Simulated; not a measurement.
Input of a run:

The input input.yaml:

```yaml
crystal:
  lattice:
    - [0.0, 2.7255, 2.7255]
    - [2.7255, 0.0, 2.7255]
    - [2.7255, 2.7255, 0.0]
  atoms:
    - { symbol: P, position: [0.75, 0.75, 0.75] }
    - { symbol: Al, position: [0.0, 0.0, 0.0] }
kpoints:
  mp_grid: { grid: [8, 8, 8] }
scf:
  occupations: { method: fermi_dirac, width: 0.05 }
hamiltonian:
  xc: pbesol
  pseudopotentials: { kind: all_electron, lapw: { basis_error: 0.001 } }
output:
  forces: true
  stress: true
relax:
  f_tol: 0.01
  max_steps: 60
  cell: { p_target: 20 }
```

Potentials or basis: all-electron LAPW, scalar-relativistic.

Run with:

```bash
$ dft run input.yaml --threads 1 --pin off --max-ram 3072MiB --backend cpu --events-out ev --progress --plain --runs-dir out
```

**Question.** Predict the relaxed volume.

**Answer.** 17.34 Å³/atom.

**Question.** What does it give for the space group after relaxing (to 0.05 Å)?

**Answer.** F-43m (No. 216).

The path:
```
step  energy change (eV)  largest force (eV/Å)  volume (Å³)
   1              0.0000                0.0000        40.49
   2              0.3307                0.0000        34.73
   3              0.3392                0.0000        34.66
   4              0.3377                0.0000        34.67
   5              0.3377                0.0000        34.67
```

Timing: the PBEsol cell relaxation behind this (2 atoms in its input) needed 24 s of wall time on one thread of Arm Neoverse N1, with a peak memory of 0.24 GiB. The host was shared, so the time is rough. The program was a development build.
